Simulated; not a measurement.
## P: the effect of functional

Slab: P, a slab with vacuum.

```
P
1.0
     3.23935    0.00000    0.00000
     0.00000   34.38593    0.00000
     0.00000    0.00000    4.56948
P
4
Cartesian
  1.6197 33.3633 4.1484
  1.6197 1.0226 0.4211
  0.0000 1.0226 1.8637
  0.0000 33.3633 2.7058
```

The slab is cut from a database's or a generator's crystal, which needn't be the stable form of the element.

The cell isn't the ideal one: volume scaled by 0.96.

Alike in all runs:

```yaml
Program: an electronic-structure code
Task: single point
Potentials_or_basis: all-electron LAPW, scalar-relativistic
Basis_error_allowed: 0.002 eV/atom
k_mesh: 8 × 1 × 6
Occupations: fermi-dirac, width 0.05 eV
Spin: no spin polarisation
```

```csv
functional,cutoff,gap on the mesh (eV),largest force (eV/Å)
LDA,234 eV (chosen from the basis error),?,?
PBEsol,233 eV (chosen from the basis error),0.86,0.61
r2SCAN,233 eV (chosen from the basis error),1.08,0.48
```

What does the run with functional LDA give?

gap on the mesh 0.82 eV; largest force 0.47 eV/Å.

A k mesh can miss the band edges.

Wall times with 4 atoms in the input: LDA single point, 25 s on 2 threads of Arm Neoverse V2; r2SCAN single point, 29 s on 2 threads of Arm Neoverse V2; PBEsol single point, 31 s on 2 threads of Arm Neoverse V1. Each time covers all that its run computed. The hosts were shared, so the times are rough. The program was a development build.
